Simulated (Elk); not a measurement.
# TiRh: levels along high-symmetry lines

```
Ti Rh
1.0
     2.94061    0.00000    0.00000
     0.00000    2.94061    0.00000
     0.00000    0.00000    3.41097
Ti Rh
1 1
Direct
  0.50000 0.50000 0.50000
  0.00000 0.00000 0.00000
```

Atom numbers follow the list: Ti1, Rh2.

Structure from Materials Project entry mp-2583 (possibly hypothetical), not relaxed further.

Spin polarisation is left out, and whether a magnetic state lies lower isn't shown here.

Level of theory: DFT, PBE, all-electron APW+lo, Dirac cores, scalar-relativistic bands with second-variational spin-orbit coupling in Elk 11.2.3 with local patches.

Settings: a Γ-centred 11×11×10 k mesh, Fermi–Dirac smearing of 0.0272 eV, R·Kmax = 8 on the mean sphere radius, lmax = 10, no spin polarisation; no run of a second program bears this one out, and levels, gaps and moments can depend on Elk's basis and start; second-variational spin–orbit splittings of p shells run somewhat low.

Points in fractions of the reciprocal vectors of this cell: Γ (0, 0, 0), X (0, 0.5, 0), M (0.5, 0.5, 0), Z (0, 0, 0.5), R (0, 0.5, 0.5), A (0.5, 0.5, 0.5). The path joins them by straight lines in the order Γ–X–M–Γ–Z–R–A–Z–X; legs that retrace an earlier one aren't tabulated. Energies are in eV from the Fermi level.

Task: List the levels at X between -8 and 6 eV.

Result: -4.52 (×2), -3.78 (×2), -3.17 (×2), -3.15 (×2), -2.36 (×2), -1.63 (×2), -0.88 (×2), -0.31 (×2), 0.72 (×2), 1.45 (×2), 1.66 (×2), 3.93 (×2).

Task: List the levels at Γ between -8 and 6 eV.

Result: -7.44 (×2), -5.28 (×2), -5.09 (×2), -2.51 (×2), -2.39 (×2), -1.57 (×2), 0.20 (×2), 1.31 (×2), 2.61 (×2), 2.70 (×2), 2.77 (×2).

Task: List the levels at R between -8 and 6 eV.

Result: -5.22 (×2), -5.06 (×2), -3.18 (×2), -3.00 (×2), -1.53 (×2), 0.27 (×2), 0.49 (×2), 0.66 (×2), 0.68 (×2), 2.59 (×2), 2.65 (×2), 2.87 (×2).

Task: What is the band gap?

Result: none: bands cross the Fermi level, a metal.

Run time: the Elk run behind this (2 atoms in its input) took 13 min of wall time on one thread (processor not recorded). Launch command: `OMP_NUM_THREADS=1 elk`.
